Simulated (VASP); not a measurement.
Crystal: Sc3AlC.

```
Sc Al C
1.0
     4.50949    0.00000    0.00000
     0.00000    4.50949    0.00000
     0.00000    0.00000    4.50949
Sc Al C
3 1 1
Direct
  0.50000 0.00000 0.50000
  0.50000 0.50000 0.00000
  0.00000 0.50000 0.50000
  0.00000 0.00000 0.00000
  0.50000 0.50000 0.50000
```

The cell comes from a database or a generator and needn't be the stable form of this composition.

- Program: VASP 6.6.1
- Task: single point
- Functional: PBE
- Potentials or basis: VASP PAW PBE potentials, release 64 (Sc_sv, Al, C)
- Cutoff: 520 eV
- k mesh: 6 × 6 × 6
- Occupations: fermi-dirac, width 0.05 eV
- Spin: no spin polarisation

On this cell: pressure 0.2 GPa; largest force zero by symmetry; band gap on the k mesh none (metal or under the smearing width).

The same run follows on a disturbed copy (atoms moved at random, drawn with an rms of 0.05 Å):

```
CELL_PARAMETERS angstrom
4.50949 0.00000 0.00000
0.00000 4.50949 0.00000
0.00000 0.00000 4.50949
ATOMIC_POSITIONS crystal
Sc 0.50443 0.99441 0.49542
Sc 0.49815 0.50619 0.99974
Sc 0.00879 0.50457 0.49848
Al 0.99359 0.00350 0.00212
C 0.49379 0.50547 0.50292
```

What changes?

The energy (extrapolated to zero smearing) moves by +7.4 meV/atom; pressure 0.4 GPa; largest force 0.603 eV/Å; band gap on the k mesh none (metal or under the smearing width).

Forces on the atoms (eV/Å):
```
Sc  -0.056  0.569  0.138
Sc   0.102 -0.181 -0.004
Sc  -0.584 -0.141  0.060
Al   0.133 -0.009 -0.057
C    0.405 -0.239 -0.138
```

Stress tensor (GPa, compression positive):
```
 0.55  0.07 -0.02
 0.07  0.33  0.01
-0.02  0.01  0.28
```

Cost: of two timed runs behind this (PBE single point; inputs of 5 atoms), the shorter took 59 s of wall time and the longer 4.8 min, on one MPI rank of Intel Xeon 6975P-C (Granite Rapids). Launch command: `mpirun -np 1 vasp_std > vasp.out`. The hosts were shared, so the times are rough.
